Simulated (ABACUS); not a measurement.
CeZn:

```
Ce Zn
1.0
     3.70000    0.00000    0.00000
     0.00000    3.70000    0.00000
     0.00000    0.00000    3.70000
Ce Zn
1 1
Direct
  0.50000 0.50000 0.50000
  0.00000 0.00000 0.00000
```

```yaml
Program: ABACUS 3.10.1
Task: single point
Functional: PBE
Potentials_or_basis: PseudoDojo NC SR 0.4.1 PBE standard, lanthanides 3+ (f in core)
Cutoff: 1143 eV
Density_cutoff: 4572 eV
Basis: plane waves
k_mesh: 7 × 7 × 7
Occupations: fermi-dirac, width 0.05 eV
Spin: collinear spin, ferromagnetic start
Starting_moments: "[1.0, 1.0] μB"
```

On this cell: largest force zero by symmetry; net moment 0.00 μB per cell; band gap on the k mesh none (metal or under the smearing width).

The same run follows on a disturbed copy (atoms moved at random, drawn with an rms of 0.05 Å):

```
Ce Zn
1.0
     3.70000    0.00000    0.00000
     0.00000    3.70000    0.00000
     0.00000    0.00000    3.70000
Ce Zn
1 1
Direct
  0.50334 0.50307 0.49124
  0.98204 0.99871 0.00290
```

Task: What changes?

Result: The energy (extrapolated to zero smearing) moves by +5.2 meV/atom; largest force 0.230 eV/Å; net moment 0.00 μB per cell; band gap on the k mesh none (metal or under the smearing width).

Forces on the atoms (eV/Å):
```
Ce  -0.198 -0.041  0.109
Zn   0.198  0.041 -0.109
```

Caveats: the magnetic or orbital state may not be the lowest; all typed moments are zero, and the program then starts from 1 μB on every atom; spin-orbit coupling is left out, which moves the levels of the heavy elements; the 4f electrons are frozen in the core as for a trivalent ion, so they carry no moment and show no levels.

Run times: of two timed runs behind this (PBE single point; inputs of 2 atoms), the shorter needed 17 s of wall time and the longer 2 min, on 4 MPI ranks of Intel Xeon Platinum 8488C (Sapphire Rapids). Launch command: `OMP_NUM_THREADS=1 mpirun -np 4 abacus > log`. The hosts were shared, so the times are rough.
